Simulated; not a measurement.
# SrAs2Ru2 (I4/mmm): a series of runs

One crystal, SrAs2Ru2, is run at these levels: revPBE, BLYP; tasks: relaxation of cell and atoms.

Everything below comes from runs of the program. Logs are shortened: lines on timing, memory, paths and dates and some standing lists are left out, and cuts for length are marked.

**1. Starting point**

The structure is tetragonal, space group I4/mmm (No. 139). The conventional cell has a = 4.175 Å, b = 4.175 Å, c = 11.401 Å, α = 90.00°, β = 90.00°, γ = 90.00°. Around Ru (site symmetry -4m2) lie 4 As at 2.42 Å. Sr (site symmetry 4/mmm) is surrounded by 8 As at 3.37 Å and 8 Ru at 3.53 Å. Around As (site symmetry 4mm) lie 4 Ru at 2.42 Å.

The cell is a database's computed one.

**2. Relaxation of cell and atoms, revPBE**

Input file input.yaml:

```yaml
crystal:
  lattice:
    - [-2.0874049957, 2.0874049957, 5.7004824007]
    - [2.0874049957, -2.0874049957, 5.7004824007]
    - [2.0874049957, 2.0874049957, -5.7004824007]
  atoms:
    - { symbol: Ru, position: [0.75, 0.25, 0.5] }
    - { symbol: Ru, position: [0.25, 0.75, 0.5] }
    - { symbol: Sr, position: [0.0, 0.0, 0.0] }
    - { symbol: As, position: [0.35677798, 0.35677798, 0.0] }
    - { symbol: As, position: [0.64322202, 0.64322202, 0.0] }
hamiltonian:
  xc: revpbe
  pseudopotentials: { kind: paw }
kpoints:
  mp_grid: { grid: [9, 9, 9] }
scf:
  occupations: { method: fermi_dirac, width: 0.05 }
output:
  forces: true
  stress: true
relax:
  f_tol: 0.01
  max_steps: 40
  cell: { stress_tol: 0.05 }
```

Potentials or basis: built-in PAW.

The run is started by

```sh
$ dft run input.yaml --threads 2 --pin off --max-ram 5632MiB --backend cpu --events-out ev --progress --plain --runs-dir out
```

The program printed:

```text
Warning: RAYON_NUM_THREADS=2 ignored (pool sized by the plan → 2); use --threads N
basis.fft_grid_basis auto: the FFT boxes are laid along the combinations [[1, 0, 1], [0, 1, 1], [0, 0, 1]] of the cell's own vectors, 4.175, 4.175 and 6.420 Å long. The dense box has 30×30×45 points. Along the cell's own vectors, as sized, it would have 45×45×45, 2.25 times as many. Of the 16 symmetry operations that the crystal satisfies within crystal.symmetry.tolerance (time reversal apart; of a slab, those that keep its plane) the dense box along the cell's own vectors carries 16, and the one as laid loses 12 of those. basis.fft_grid_basis: typed keeps the cell's own vectors: state it where this run's energies or levels are differenced outside the engine with another run's, or held beside a run that keeps those vectors.
Engine: dft, x86_64-unknown-linux-gnu
Pseudopotentials: kind: paw
Pseudopotential: Ru, paw, valence charge 16, recommended cutoff 420 eV (normal), Ru.paw
Pseudopotential: Sr, paw, valence charge 10, recommended cutoff 420 eV (normal), Sr.paw
Pseudopotential: As, paw, valence charge 15, recommended cutoff 420 eV (normal), As.paw
Functional definition: revPBE
  parameter kappa = 1.245
  parameter beta = 0.06672455060314922
  exchange = pbe_x(kappa = kappa, mu = beta*pi^2/3)
  correlation = pbe_c(beta = beta)
Crystal: 5 atoms, lattice volume = 99.354 Å³
Basis set: ecut = 420 eV, 1959 PW (Γ), FFT grids on a1+a3, a2+a3, a3, exchange–correlation on 60×60×90 points (8 copies of the dense FFT grid, shifted against one another)
Bands: 44, of which v1, the nominal top of the filled ones, is band 36 counted from 1 (35 counted from 0)
Symmetry: 16 space group operations
Space group: I4/mmm (ITA 139), of the structure as read, at distance tolerance 4.6e-5 Å
k-points: 75 of 729
Non-local potential: Ru, projectors of the file, l = 0: 3, l = 1: 2, l = 2: 2, l = 3: 1
Non-local potential: Sr, projectors of the file, l = 0: 3, l = 1: 2, l = 2: 2
Non-local potential: As, projectors of the file, l = 0: 2, l = 1: 2, l = 2: 3, l = 3: 1
PAW form: soft (Blöchl's): semilocal exchange-correlation on the pseudo side does not see the compensation charge
PAW frozen core: Ru, regenerated for the run's functional, and the local potential with it (the file was generated under x = pbe(κ = 0.804, μ = 0.2195149727645171), c = pbe(β = 0.06672455060314922))
PAW frozen core: Sr, regenerated for the run's functional, and the local potential with it (the file was generated under x = pbe(κ = 0.804, μ = 0.2195149727645171), c = pbe(β = 0.06672455060314922))
PAW frozen core: As, regenerated for the run's functional, and the local potential with it (the file was generated under x = pbe(κ = 0.804, μ = 0.2195149727645171), c = pbe(β = 0.06672455060314922))
PAW one-centre angular grid: Ru, 590 points (default); XC on 64 Gauss nodes
PAW one-centre angular grid: Sr, 110 points (default); XC on 64 Gauss nodes
PAW one-centre angular grid: As, 590 points (default); XC on 64 Gauss nodes
Initial density: superposition of atomic densities (neutral atoms: chi_scale 0, normalization atom), corrected by the library's trained network
Initial wavefunctions: pseudopotential atomic-orbital guess
Functional: x = revpbe(κ = 1.245, μ = 0.2195149727645171), c = pbe(β = 0.06672455060314922)
SCF iter   1: F=—  HF=-25040.634568 eV  |F-HF|=—  |Δ(HF+E_count)|=         —  Δρ=5.63e-3  dr2=8.04e-2  ethr=1.77e-3  ⟨swp⟩=7.6  Hψ=14057  notcnv=0  defer=18
preconditioner: auto → Kerker (q_TF=auto, 2.586 Å⁻¹)  [metal: Δε(μ)=0.030 eV  Ē_g=9.468 eV  σ=0.050 eV  W_gap=0.15  n_scr=32 (ndim 8)  ℏωp=21.7 eV  f_vac=0.001  D(μ)=1.63/eV (n_scr^D=10)]
SCF iter   2: F=—  HF=-25040.636152 eV  |F-HF|=—  |Δ(HF+E_count)|=   1.58e-3  Δρ=2.35e-3  dr2=1.10e-2  ethr=1.12e-4  ⟨swp⟩=1.5  Hψ=4103  notcnv=0  defer=42
SCF iter   3: F=—  HF=-25040.635448 eV  |F-HF|=—  |Δ(HF+E_count)|=   7.04e-4  Δρ=9.97e-4  dr2=3.41e-3  ethr=1.53e-5  ⟨swp⟩=1.2  Hψ=3210  notcnv=0  defer=42
SCF iter   4: F=—  HF=-25040.635165 eV  |F-HF|=—  |Δ(HF+E_count)|=   2.84e-4  Δρ=3.96e-4  dr2=4.81e-4  ethr=4.73e-6  ⟨swp⟩=2.0  Hψ=3755  notcnv=0  defer=42
SCF iter   5: F=—  HF=-25040.635142 eV  |F-HF|=—  |Δ(HF+E_count)|=   2.28e-5  Δρ=1.60e-4  dr2=7.60e-5  ethr=6.68e-7  ⟨swp⟩=2.3  Hψ=5251  notcnv=0  defer=42
SCF iter   6: F=—  HF=-25040.635121 eV  |F-HF|=—  |Δ(HF+E_count)|=   2.14e-5  Δρ=7.31e-5  dr2=1.11e-5  ethr=1.06e-7  ⟨swp⟩=2.0  Hψ=5264  notcnv=0  defer=42
SCF iter   7: F=—  HF=-25040.635119 eV  |F-HF|=—  |Δ(HF+E_count)|=   1.87e-6  Δρ=1.77e-5  dr2=3.41e-7  ethr=1.54e-8  ⟨swp⟩=2.5  Hψ=5399  notcnv=0  defer=44
SCF iter   8: F=-25040.635119 eV  HF=-25040.635119 eV  |F-HF|=2.91e-9  |Δ(HF+E_count)|=   1.10e-8  Δρ=5.05e-6  dr2=2.75e-8  ethr=1.39e-10  ⟨swp⟩=5.0  Hψ=12547  notcnv=0
SCF 1 converged in 8 iterations: F = -25040.635119 eV  dr2 = 2.75e-8
relax step   1: F+E_penalty+E_count = -25040.63511889 eV  Δ(F+E_penalty+E_count) = +0.000e0 eV  max|allowed force component| = 4.456e-1 eV/Å  Δτ_max = 0.0000 Å  P = +4.118 GPa  Ω = 99.354 Å³  (8 SCF iters, dr2 threshold 1.00e-7 eV, accepted)
Crystal: 5 atoms, lattice volume = 103.790 Å³
Basis set: ecut = 420 eV, 2003 PW (Γ), FFT grids on a1+a3, a2+a3, a3, exchange–correlation on 60×60×90 points (8 copies of the dense FFT grid, shifted against one another)
Initial density: handed on by an earlier stage of this run
Initial wavefunctions: those handed on with the density
iter 1 solved again at ethr=6.50e-5 eV; its pass at ethr=3.10e-3 eV (dr2=4.68e-2 eV) is discarded
SCF iter   1: F=—  HF=-25040.680366 eV  |F-HF|=—  |Δ(HF+E_count)|=         —  Δρ=4.72e-3  dr2=4.69e-2  ethr=6.50e-5  ⟨swp⟩=2.0  Hψ=17315  notcnv=0
preconditioner: auto → Kerker (q_TF=auto, 2.567 Å⁻¹)  [metal: Δε(μ)=0.008 eV  Ē_g=9.273 eV  σ=0.050 eV  W_gap=0.04  n_scr=32 (ndim 8)  ℏωp=21.3 eV  f_vac=0.009  D(μ)=1.81/eV (n_scr^D=10)]
SCF iter   2: F=—  HF=-25040.674803 eV  |F-HF|=—  |Δ(HF+E_count)|=   5.56e-3  Δρ=2.27e-3  dr2=1.33e-2  ethr=6.50e-5  ⟨swp⟩=1.0  Hψ=3305  notcnv=0
SCF iter   3: F=—  HF=-25040.672557 eV  |F-HF|=—  |Δ(HF+E_count)|=   2.25e-3  Δρ=5.16e-4  dr2=9.55e-4  ethr=1.84e-5  ⟨swp⟩=2.0  Hψ=3656  notcnv=0
SCF iter   4: F=—  HF=-25040.672342 eV  |F-HF|=—  |Δ(HF+E_count)|=   2.15e-4  Δρ=1.87e-4  dr2=9.03e-5  ethr=1.33e-6  ⟨swp⟩=2.1  Hψ=5212  notcnv=0
SCF iter   5: F=—  HF=-25040.672314 eV  |F-HF|=—  |Δ(HF+E_count)|=   2.80e-5  Δρ=1.08e-4  dr2=1.80e-5  ethr=1.25e-7  ⟨swp⟩=2.0  Hψ=5368  notcnv=0
[... 24 lines left out ...]
iter 5 did not close the SCF: its close was put off for the readings that it lacked (scf_convergence_deferred on its scf_iter line)
SCF iter   5: F=-25040.676988 eV  HF=-25040.676988 eV  |F-HF|=2.41e-9  |Δ(HF+E_count)|=   7.40e-9  Δρ=3.00e-6  dr2=1.42e-8  ethr=2.86e-10  ⟨swp⟩=2.0  Hψ=4146  notcnv=0
SCF iter   6: F=-25040.676988 eV  HF=-25040.676988 eV  |F-HF|=1.02e-10  |Δ(HF+E_count)|=   2.26e-9  Δρ=8.11e-7  dr2=9.10e-10  ethr=1.97e-11  ⟨swp⟩=2.9  Hψ=12290  notcnv=0
SCF 4 converged in 6 iterations: F = -25040.676988 eV  dr2 = 9.10e-10
relax step   4: F+E_penalty+E_count = -25040.67698833 eV  Δ(F+E_penalty+E_count) = -8.264e-5 eV  max|allowed force component| = 6.127e-4 eV/Å  Δτ_max = 0.0012 Å  P = +0.015 GPa  Ω = 102.694 Å³  energy of the carried Pulay correction = -7.558e-4 eV  (6 SCF iters, dr2 threshold 2.82e-8 eV, accepted)
Crystal: 5 atoms, lattice volume = 102.746 Å³
iter 1 solved again at ethr=2.83e-8 eV; its pass at ethr=3.10e-3 eV (dr2=2.04e-5 eV) is discarded
SCF iter   1: F=—  HF=-25040.676996 eV  |F-HF|=—  |Δ(HF+E_count)|=         —  Δρ=1.18e-4  dr2=1.85e-5  ethr=2.83e-8  ⟨swp⟩=3.0  Hψ=15455  notcnv=0
preconditioner: auto → Kerker (q_TF=auto, 2.571 Å⁻¹)  [metal: Δε(μ)=0.038 eV  Ē_g=9.291 eV  σ=0.050 eV  W_gap=0.18  n_scr=32 (ndim 8)  ℏωp=21.4 eV  f_vac=0.006  D(μ)=1.87/eV (n_scr^D=10)]
SCF iter   2: F=—  HF=-25040.677004 eV  |F-HF|=—  |Δ(HF+E_count)|=   8.13e-6  Δρ=6.73e-5  dr2=7.71e-6  ethr=2.57e-8  ⟨swp⟩=1.0  Hψ=3303  notcnv=0
SCF iter   3: F=—  HF=-25040.676995 eV  |F-HF|=—  |Δ(HF+E_count)|=   8.64e-6  Δρ=1.56e-5  dr2=6.53e-7  ethr=1.07e-8  ⟨swp⟩=2.1  Hψ=4446  notcnv=0
SCF iter   4: F=—  HF=-25040.676997 eV  |F-HF|=—  |Δ(HF+E_count)|=   2.18e-6  Δρ=9.82e-6  dr2=1.67e-7  ethr=9.06e-10  ⟨swp⟩=2.0  Hψ=5352  notcnv=0
SCF iter   5: F=—  HF=-25040.676997 eV  |F-HF|=—  |Δ(HF+E_count)|=   3.08e-8  Δρ=4.01e-6  dr2=2.30e-8  ethr=2.31e-10  ⟨swp⟩=2.0  Hψ=5230  notcnv=0
SCF iter   6: F=-25040.676997 eV  HF=-25040.676997 eV  |F-HF|=2.91e-10  |Δ(HF+E_count)|=   2.04e-9  Δρ=9.81e-7  dr2=1.37e-9  ethr=1.05e-11  ⟨swp⟩=5.0  Hψ=11524  notcnv=0
SCF 5 converged in 6 iterations: F = -25040.676997 eV  dr2 = 1.37e-9
relax step   5: F+E_penalty+E_count = -25040.67699743 eV  Δ(F+E_penalty+E_count) = -9.097e-6 eV  max|allowed force component| = 1.917e-3 eV/Å  Δτ_max = 0.0005 Å  P = +0.011 GPa  Ω = 102.746 Å³  energy of the carried Pulay correction = -7.672e-4 eV  (6 SCF iters, dr2 threshold 7.53e-9 eV, accepted)
Initial wavefunctions: pseudopotential atomic-orbital guess (no wavefunctions were taken with the density)
iter 1 solved again at ethr=1.05e-5 eV; its pass at ethr=3.10e-3 eV (dr2=7.55e-3 eV) is discarded
SCF iter   1: F=—  HF=-25040.677628 eV  |F-HF|=—  |Δ(HF+E_count)|=         —  Δρ=8.79e-5  dr2=1.45e-6  ethr=1.05e-5  ⟨swp⟩=2.4  Hψ=19301  notcnv=0
eigensolver tolerance schedule: the retry pair's looser diagonalisation over-reported the residual by 5209.20 of it (diagonalisation noise at an unbounded share of the residual, at the tolerance the schedule requests for it); recorded, not acted on — ethr = c·dr2/N_el stays at c = 1.0e-1
preconditioner: auto → Kerker (q_TF=auto, 2.571 Å⁻¹)  [metal: Δε(μ)=0.037 eV  Ē_g=9.291 eV  σ=0.050 eV  W_gap=0.18  n_scr=32 (ndim 8)  ℏωp=21.4 eV  f_vac=0.006  D(μ)=1.87/eV (n_scr^D=10)]
SCF iter   2: F=—  HF=-25040.677706 eV  |F-HF|=—  |Δ(HF+E_count)|=   7.82e-5  Δρ=4.15e-5  dr2=2.39e-7  ethr=2.01e-9  ⟨swp⟩=3.8  Hψ=8867  notcnv=0
SCF iter   3: F=—  HF=-25040.677713 eV  |F-HF|=—  |Δ(HF+E_count)|=   6.33e-6  Δρ=1.92e-5  dr2=5.99e-8  ethr=3.32e-10  ⟨swp⟩=2.5  Hψ=5932  notcnv=0
SCF iter   4: F=—  HF=-25040.677714 eV  |F-HF|=—  |Δ(HF+E_count)|=   1.54e-6  Δρ=1.83e-6  dr2=2.34e-9  ethr=8.32e-11  ⟨swp⟩=2.1  Hψ=5959  notcnv=0
SCF iter   5: F=—  HF=-25040.677714 eV  |F-HF|=—  |Δ(HF+E_count)|=  7.64e-10  Δρ=7.05e-7  dr2=4.97e-10  ethr=3.25e-12  ⟨swp⟩=2.0  Hψ=5157  notcnv=0
SCF iter   6: F=—  HF=-25040.677714 eV  |F-HF|=—  |Δ(HF+E_count)|=  4.15e-10  Δρ=4.43e-7  dr2=2.72e-10  ethr=1.00e-12  ⟨swp⟩=2.0  Hψ=4065  notcnv=0
SCF iter   7: F=-25040.677714 eV  HF=-25040.677714 eV  |F-HF|=1.09e-11  |Δ(HF+E_count)|=  7.64e-11  Δρ=1.41e-7  dr2=3.21e-11  ethr=1.00e-12  ⟨swp⟩=4.0  Hψ=12461  notcnv=0
SCF 6 converged in 7 iterations: F = -25040.677714 eV  dr2 = 3.21e-11
relax step   6: F+E_penalty+E_count = -25040.67771433 eV  Δ(F+E_penalty+E_count) = -7.169e-4 eV  max|allowed force component| = 1.733e-3 eV/Å  Δτ_max = 0.0000 Å  P = +0.007 GPa  Ω = 102.746 Å³  stress off target by 7.29e-3 GPa  SCF on the basis re-selected at this cell (its energy is not comparable with the rows above)  (7 SCF iters)
basis re-selected at this cell: Δ(F+E_penalty+E_count) = -7.169e-4 eV, ΔP = -0.004 GPa vs the last step (what re-selecting the basis moved, of the pressure what is left beyond the Pulay correction that the steps carried, after the strain that the cell walked since its last selection, with what the two solves' SCF thresholds leave and, on support functions, any second-order correction that the steps lacked; it is no measure of the basis error at this ecutwfc). This SCF's stress stands 7.29e-3 GPa from its target on what of the cell is left free (relax.cell.stress_tol is 5.00e-2 GPa) and its largest allowed force component is 1.73e-3 eV/Å (relax.f_tol is 1.00e-2 eV/Å): within both
SCF converged after 7 iterations
Free energy (F): -25040.677714 eV
Harris-Foulkes:  -25040.677714 eV  (|F-HF|=1.09e-11)
Internal energy: -25040.662484 eV  (E = F + TS)
E sigma→0 (E₀):  -25040.670099 eV
Entropy (-TS):   -0.015231 eV (-3.046 meV/atom)
Fermi energy:    13.592030 eV
--- Per-component energies (eV) ---
  E_band       = -823.573736
  E_kinetic    = 1486.034065
  E_local      = -8803.344705  (includes V_loc(G=0)·N_el)
  E_nonlocal   = -450.818949
  E_hartree    = 3883.776690
  E_xc         = -714.366368
  E_vxc        = -800.057203  (∫ρ·V_xc dr)
  E_paw        = -13313.595799  (= ΣΔE_a)
  E_vpaw       = -22.940279  (= ΣTr[D̂ρ^β])
  E_aug_tail   = -0.000349  (compensation charges beyond the density's cutoff)
  E_ewald      = -7127.818279
  E_core_change = -0.528790  (= ΣΔE_core)
  E_smearing   = -0.015231  (= −TS)
  E_closure    = -0.000000  (closes the sum)
  Σ components = -25040.677714   (vs F -25040.677714, Δ=0.00e0)
--- Forces (eV/Å), atoms counted from 1 ---
  atom   1  Ru     0.00000000    -0.00000000     0.00000000
  atom   2  Ru     0.00000000     0.00000000     0.00000000
  atom   3  Sr     0.00000000     0.00000000    -0.00000000
  atom   4  As     0.00000000     0.00000000     0.00173264
  atom   5  As    -0.00000000    -0.00000000    -0.00173264
  max |Σ_I F_I| component: 8.67e-19 eV/Å
--- Stress (GPa, compression-positive) ---
        0.007240       0.000000      -0.000000
        0.000000       0.007240      -0.000000
        0.000000       0.000000       0.007294
  P = ⅓ Tr σ = 0.0073 GPa (0.073 kbar)
--- Relaxed structure (5 steps of the walk, 5 accepted, 1 SCFs on fresh bases) ---
  F+E_penalty+E_count = -25040.67771433 eV   max|allowed force component| = 1.733e-3 eV/Å   (the final SCF, on the basis selected at the relaxed cell)
  cell:  # Å, volume = 102.7456 Å³
    - [-2.1095140211746353, 2.1095140211746353, 5.772161984383766]
    - [2.1095140211746353, -2.1095140211746353, 5.772161984383766]
    - [2.1095140211746353, 2.1095140211746353, -5.772161984383766]
  atoms:
    - { symbol: Ru, position: [0.7499999999999999, 0.24999999999999994, 0.49999999999999994] }
    - { symbol: Ru, position: [0.24999999999999994, 0.7499999999999999, 0.49999999999999994] }
    - { symbol: Sr, position: [-5.705844328292468e-20, -5.70584432829247e-20, -1.735362039928053e-35] }
    - { symbol: As, position: [0.35694423799421554, 0.35694423799421554, -2.6532793403713333e-35] }
    - { symbol: As, position: [0.6430557620057842, 0.6430557620057842, -3.1623183923050694e-35] }
```

It took 22 s on 2 threads of Intel Xeon 6975P-C (Granite Rapids), shared host; peak memory 0.61 GiB.

What came out:

| Property | Result |
| --- | --- |
| Free energy | -25040.6777 eV |
| Relaxed volume | 20.55 Å³/atom |
| Relaxed cell | a = 6.498 Å, b = 6.498 Å, c = 6.498 Å, α = 142.11°, β = 142.11°, γ = 54.66° |
| Space group after relaxing (to 0.05 Å) | I4/mmm (No. 139) |
| Energy gained by relaxing | 8.5 meV/atom |
| Ionic steps | 6 |
| Pressure after relaxing | 0.0 GPa |

The path:
```
step  energy change (eV)  largest force (eV/Å)  volume (Å³)
   1              0.0000                0.4456        99.35
   2             -0.0372                0.0603       103.79
   3             -0.0418                0.0138       102.68
   4             -0.0419                0.0006       102.69
   5             -0.0419                0.0019       102.75
   6             -0.0426                0.0017       102.75
```

Final structure:
```
CELL_PARAMETERS angstrom
-2.10951 2.10951 5.77216
2.10951 -2.10951 5.77216
2.10951 2.10951 -5.77216
ATOMIC_POSITIONS crystal
Ru 0.75000 0.25000 0.50000
Ru 0.25000 0.75000 0.50000
Sr 0.00000 0.00000 0.00000
As 0.35694 0.35694 0.00000
As 0.64306 0.64306 0.00000
```

Caveat: the plane-wave basis is chosen anew once the cell has moved, so the energies of steps on either side of that aren't comparable; the PAW data sets come from PBE, with cores solved anew for the run's functional, which leaves a small shift of forces and pressure.

**3. Relaxation of cell and atoms, BLYP**

Changes to input.yaml since step 2:

```diff
@@ -12,3 +12,3 @@
 hamiltonian:
-  xc: revpbe
+  xc: blyp
   pseudopotentials: { kind: paw }
```

Potentials or basis: built-in PAW.

The run is started by

```sh
$ dft run input.yaml --threads 2 --pin off --max-ram 5632MiB --backend cpu --events-out ev --progress --plain --runs-dir out
```

It took 21 s on 2 threads of Intel Xeon 6975P-C (Granite Rapids), shared host; peak memory 0.65 GiB.

It converged, with:

| Quantity | Value |
| --- | --- |
| Free energy | -25078.2702 eV |
| Relaxed volume | 21.46 Å³/atom |
| Relaxed cell | a = 6.623 Å, b = 6.623 Å, c = 6.623 Å, α = 142.43°, β = 142.43°, γ = 54.19° |
| Space group after relaxing (to 0.05 Å) | I4/mmm (No. 139) |
| Energy gained by relaxing | 36.4 meV/atom |
| Ionic steps | 6 |
| Pressure after relaxing | 0.0 GPa |
| Largest force after relaxing | 0.008 eV/Å |

Forces on the atoms (eV/Å):
```
Ru   0.000  0.000  0.000
Ru   0.000  0.000  0.000
Sr   0.000  0.000  0.000
As   0.000  0.000 -0.008
As   0.000  0.000  0.008
```

Stress tensor (GPa, compression positive):
```
-0.03  0.00  0.00
 0.00 -0.03  0.00
 0.00  0.00  0.04
```

Step by step:
| step | energy change (eV) | largest force (eV/Å) | volume (Å³) |
| --- | --- | --- | --- |
| 1 | 0.0000 | 0.7178 | 99.35 |
| 2 | -0.1514 | 0.2620 | 110.15 |
| 3 | -0.1794 | 0.0058 | 107.43 |
| 4 | -0.1803 | 0.0032 | 107.18 |
| 5 | -0.1804 | 0.0082 | 107.30 |
| 6 | -0.1821 | 0.0085 | 107.30 |

Final structure:
```cif
data_structure
_symmetry_space_group_name_H-M 'P 1'
_symmetry_Int_Tables_number 1
_cell_length_a 6.6231
_cell_length_b 6.6231
_cell_length_c 6.6231
_cell_angle_alpha 142.427
_cell_angle_beta 142.427
_cell_angle_gamma 54.186
_cell_volume 107.30
loop_
_atom_site_label
_atom_site_type_symbol
_atom_site_fract_x
_atom_site_fract_y
_atom_site_fract_z
_atom_site_occupancy
Ru1 Ru 0.75000 0.25000 0.50000 1
Ru2 Ru 0.25000 0.75000 0.50000 1
Sr1 Sr 0.00000 0.00000 0.00000 1
As1 As 0.35576 0.35576 0.00000 1
As2 As 0.64424 0.64424 0.00000 1
```

Caveat: the plane-wave basis is chosen anew once the cell has moved, so the energies of steps on either side of that aren't comparable; the PAW data sets come from PBE, with cores solved anew for the run's functional, which leaves a small shift of forces and pressure.
